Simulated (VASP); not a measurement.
Crystal: HgS.

```
Hg S
1.0
     0.00000    2.92585    2.92585
     2.92585    0.00000    2.92585
     2.92585    2.92585    0.00000
Hg S
1 1
Direct
  0.00000 0.00000 0.00000
  0.75000 0.75000 0.75000
```

Measurements of this composition are mostly on another form, of space group No. 152.

Base run:

| Quantity | Value |
| --- | --- |
| Program | VASP 6.6.1 |
| Functional | SCAN |
| Potentials or basis | VASP PAW PBE potentials, release 64 (Hg, S) |
| Cutoff | 520 eV |
| k mesh | 8 × 8 × 8 |
| Occupations | fermi-dirac, width 0.05 eV |
| Spin | no spin polarisation |

Its results: pressure 1.7 GPa.

Task: The run is repeated on the same cell with these changes: functional from SCAN to r2SCAN. What comes out?

Result: Pressure 2.8 GPa.

Caveats: the PAW data sets were made with another functional, which shifts forces and pressure a little.

Wall times with 2 atoms in the input: r2SCAN band structure, 2.2 min; SCAN band structure, 3.2 min. They ran on one MPI rank of AMD EPYC 9R45 (Zen 5). This isn't a like-for-like benchmark. The hosts were shared, so the times are rough.
